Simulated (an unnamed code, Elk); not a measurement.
Code against code: TiGa (P4/mmm)

```xyz
2
Lattice="2.7960 0.0000 0.0000 0.0000 2.7960 0.0000 0.0000 0.0000 3.9529" Properties=species:S:1:pos:R:3 pbc="T T T"
Ti    1.3980    1.3980    1.9764
Ga    0.0000    0.0000    0.0000
```

Cell and positions are as listed in the database, not relaxed. Both programs use LDA, scalar-relativistic bands, a 10×10×8 mesh for the density and a 16×16×12 mesh for the levels. Elk 11.2.3 with local patches: APW+lo, RKmax 7.5, extra and conduction local orbitals on the fine mesh. The unnamed code: LAPW with a basis error target of 1 meV/atom.

Problem. How do the interband spectra along x compare, as means of ε₂ over windows of 3 eV (independent particles; Gaussian lines of σ = 0.15 eV in the unnamed code, Lorentzian lines of half width 0.19 eV in Elk)?

Solution. 

```tsv
window (eV)	Elk	unnamed code	unnamed code/Elk
3 to 6	14.48	15.47	1.07
6 to 9	4.09	3.71	0.91
9 to 12	1.30	1.19	0.91
12 to 15	0.40	0.32	0.80
15 to 18	0.42	0.41	0.97
18 to 21	0.27	0.26	0.94
21 to 24	0.23	0.22	0.95
```

Lorentzian tails move some weight between windows, most of all next to a gap or a strong peak.

Problem. And the Drude plasma energy along x?

Solution. Elk's sum at the mesh points (smearing 0.19 eV) gives 5.08 eV, the unnamed code's at the mesh points (smearing 0.054 eV) 4.82 eV, and a sum over the unnamed code's slopes with each state quadratic over its cell 5.32 eV. Sums at mesh points hang on mesh and smearing, so their spread is mostly sampling and not basis.

Caveats: filled d bands lie too high at this level, so their transitions start too early; these sums move with the mesh, by several per cent and more for small sheets.

Wall-clock with 2 atoms in the input: LDA band structure in the unnamed code, 2.3 min, on one thread of AMD EPYC 7R43 (Zen 3). The hosts were shared, and the unnamed code was a development build.
